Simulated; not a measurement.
What moves the pressure of Sc?

```yaml
crystal:
  lattice:
    - [3.30880, 0.00000, 0.00000]
    - [-1.65440, 2.86550, 0.00000]
    - [0.00000, 0.00000, 5.26800]
  atoms:
    - { symbol: Sc, position: [0.33333, 0.66667, 0.25000] }
    - { symbol: Sc, position: [0.66667, 0.33333, 0.75000] }
```

Atom numbers follow the list: Sc1, Sc2.

Conventional cell: a = 3.309 Å, b = 3.309 Å, c = 5.268 Å, α = 90.00°, β = 90.00°, γ = 120.00°. Sc (atom 1) has 12 Sc at 3.25 to 3.31 Å as nearest neighbours.

The cell is COD entry 9011704, as deposited and not checked against the literature; nothing was relaxed.

Level of theory: DFT, PBE, all-electron LAPW, scalar-relativistic.

Settings: a Γ-centred 13×13×7 k mesh, Fermi–Dirac smearing of 0.03 eV, basis error target 0.5 meV/atom, no spin polarisation.

In this reference run the pressure is -0.7 GPa (positive in compression). Each change below is made alone, on the same k mesh, with fractional coordinates held unless an atom is moved; x, y and z are the Cartesian axes.

(1) One change shifts the pressure by +0.6 GPa. Which?
A. volume scaled by 0.975
B. z strained by +1 % at fixed volume
C. functional r2scan
D. functional pbesol
E. volume scaled by 1.025
F. x and y strained by +3 %, z held

Answers

(1) C. The others give: volume scaled by 1.025, -1.2 GPa; z strained by +1 % at fixed volume, 0.0 GPa; functional pbesol, -2.1 GPa; volume scaled by 0.975, +1.4 GPa; x and y strained by +3 %, z held, -2.8 GPa.

Run times: 7 timed runs behind this (inputs of 2 atoms) needed 4.9 to 16 s of wall time each (median 11 s), on one thread (processor not recorded). The program was a development build.
